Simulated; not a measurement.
## CuPd: strain energy, fitted

CuPd, Pm-3m, a = 3.015 Å. The structure is a COD entry; whether it is the stable form wasn't checked. The program: PBE, PAW, 420 eV, Γ-centred 14×14×14 mesh on 2 atoms, Gaussian smearing 0.10 eV; no spin polarisation. Series: shear of c along a, cell held, atoms fixed by symmetry; x is the strain in per cent (engineering shear). y is the free energy over the unstrained cell, V0 = 13.701 Å³/atom. Symmetry makes y even in x.

| x (%) | y (meV/atom) |
| --- | --- |
| 0.0 | 0.00 |
| 1.0 | 0.39 |
| 2.0 | 1.55 |
| 3.0 | 3.48 |
| 4.0 | 6.17 |
| 6.0 | ? |

**Question.** Fit y = c2 x² + c4 x⁴ to the other rows, turn c2 into a modulus, and predict the missing energy.

**Answer.** Least squares on the rows shown. y = 0.3881 x² − 0.0001574 x⁴. In eV per unit strain² c2 is 3.881; this is the shear stiffness (E = ½ C V0 γ²): 2 × 3.881 × 160.2 / (13.701) = 91 GPa. At x = 6.0 the fit asked for gives 13.77 meV/atom. The run gave 13.82 meV/atom, so the fit is 0.05 meV/atom too low, a small miss on the scale of the series. The form still works here, 50 % of the fitted range beyond its end.

Cost: 6 of the runs behind this (PBE single point; inputs of 2 atoms) needed 4.1 to 15 s of wall time each (median 15 s), on one thread (processor not recorded). The program was a development build.
